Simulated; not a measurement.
All numbers below come from an electronic-structure code, DFT PBE, scalar-relativistic, plane waves, PAW. Settings: cutoff 420 eV, Γ-centred meshes spaced at most about 0.3 Å⁻¹, and about 0.25 Å⁻¹ or finer for metals (2π included), Gaussian smearing. No spin polarisation.

These are static total energies at zero pressure.

Compare these two cells of BaGe3, each relaxed at this level.

A.

```
CELL_PARAMETERS angstrom
-3.94061 3.94061 6.43873
3.94061 -3.94061 6.43873
3.94061 3.94061 -6.43873
ATOMIC_POSITIONS crystal
Ba 0.82686 0.82686 0.00000
Ba 0.17314 0.17314 0.00000
Ba 0.25000 0.75000 0.50000
Ba 0.75000 0.25000 0.50000
Ge 0.33986 0.00000 0.33986
Ge 0.66014 0.00000 0.66014
Ge 0.00000 0.66014 0.66014
Ge 0.00000 0.33986 0.33986
Ge 0.22063 0.22063 0.64062
Ge 0.58001 0.58001 0.35938
Ge 0.22063 0.58001 0.00000
Ge 0.58001 0.22063 0.00000
Ge 0.77937 0.77937 0.35938
Ge 0.41999 0.41999 0.64062
Ge 0.77937 0.41999 0.00000
Ge 0.41999 0.77937 0.00000
```

B.

```
CELL_PARAMETERS angstrom
4.63879 0.00000 0.00000
0.00000 4.63879 0.00000
0.00000 0.00000 4.63879
ATOMIC_POSITIONS crystal
Ba 0.00000 0.00000 0.00000
Ge 0.00000 0.50000 0.50000
Ge 0.50000 0.00000 0.50000
Ge 0.50000 0.50000 0.00000
```

Question: Which would you expect to be lower, and how large is the difference?

Answer: A is lower, by 267 meV/atom. A has space group I4/mmm (No. 139), 25.0 Å³/atom and no gap on its mesh; B has the Cu3Au (L1_2) type, space group Pm-3m (No. 221), 25.0 Å³/atom and no gap. Counting Ge atoms around Ba (those within 1.25 times the shortest such distance or 1.15 times the sum of covalent radii), A and B both have Ba 12. A holds Ge–Ge pairs (shortest 2.52 Å); in B the shortest Ge–Ge distance is 3.28 Å. Origin: A, reached from a Materials Project cell; B, invented. The lowest form computed isn't among them: it has the Ni3Sn (D0_19) type, space group P6_3/mmc (No. 194), 25.9 Å³/atom, is reached from a Materials Project cell and lies 66 meV/atom below the best shown.

Cells relaxed within their symmetry can be saddle points. Some structure types and database cells were kept out of the candidates from the start, so a known form may be missing.
